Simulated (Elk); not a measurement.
Crystal: AlN.

```
Al N
1.0
     0.00000    2.18399    2.18399
     2.18399    0.00000    2.18399
     2.18399    2.18399    0.00000
Al N
1 1
Cartesian
  0.0000 0.0000 0.0000
  1.0920 1.0920 1.0920
```

Measurements of this composition are mostly on another form, of space group No. 186.

Base run:

| Item | Value |
| --- | --- |
| Program | Elk 11.2.3 (patched build) |
| Functional | PBEsol |
| Potentials or basis | APW+lo |
| rgkmax | 8 |
| k mesh | 10 × 10 × 10 |
| Occupations | fermi-dirac, width 0.05 eV |
| Spin | no spin polarisation |

Its results: band gap on the k mesh 3.19 eV, indirect (least direct gap 4.13 eV).

**Question.** The run is repeated on the same cell with these changes: functional from PBEsol to TB-mBJ. What comes out?

**Answer.** Band gap on the k mesh 4.84 eV, indirect (least direct gap 5.50 eV).

Caveats: this is a model potential without an energy functional, so only levels have meaning (some runs).

Not every run made on this cell is shown here.

Wall time of the runs with 2 atoms in the input: PBEsol band structure, 45 s on 2 threads of Arm Neoverse V1; TB-mBJ band structure, 2.1 min on 4 threads of AMD EPYC 7R43 (Zen 3). This isn't a like-for-like benchmark. The hosts were shared with other jobs, which can slow a run.
